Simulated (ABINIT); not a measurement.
The system is Si.

```xyz
4
Lattice="3.8313 0.0000 0.0000 -1.9157 3.3180 0.0000 0.0000 0.0000 6.3326" Properties=species:S:1:pos:R:3 pbc="T T T"
Si    1.9157    1.1060    5.9336
Si    0.0000    2.2120    2.7673
Si    1.9157    1.1060    3.5653
Si    0.0000    2.2120    0.3990
```

This isn't the form of Si at room conditions, which is diamond.

Base run:

```yaml
Program: ABINIT 10.8.3 (patched build)
Functional: PBEsol
Potentials_or_basis: JTH PAW PBE v2.0
Cutoff: 408 eV
k_mesh: 8 × 8 × 4
Occupations: fermi-dirac, width 0.05 eV
Spin: no spin polarisation
```

Its results: band gap on the k mesh 0.31 eV, indirect (least direct gap 0.96 eV); pressure -0.5 GPa; largest force 0.011 eV/Å.

**Question.** The run is repeated on the same cell with these changes: functional from PBEsol to r2SCAN; cutoff from 408 eV to 490 eV; fine-grid cutoff from 816.342 eV to 979.61 eV. What comes out?

**Answer.** Band gap on the k mesh 0.61 eV, indirect (least direct gap 1.36 eV); pressure -0.1 GPa; largest force 0.007 eV/Å.

Caveats: the PAW data sets were made with another functional, which shifts forces and pressure a little.

Wall-clock times with 4 atoms in the input: PBEsol band structure, 64 s; r2SCAN band structure, 10 min. They ran on one thread of Intel Xeon Platinum 8488C (Sapphire Rapids). Launch command: `abinit run.abi > log 2>&1`. The times give a sense of scale, and aren't a controlled comparison. The hosts were shared with other jobs, which can slow a run.
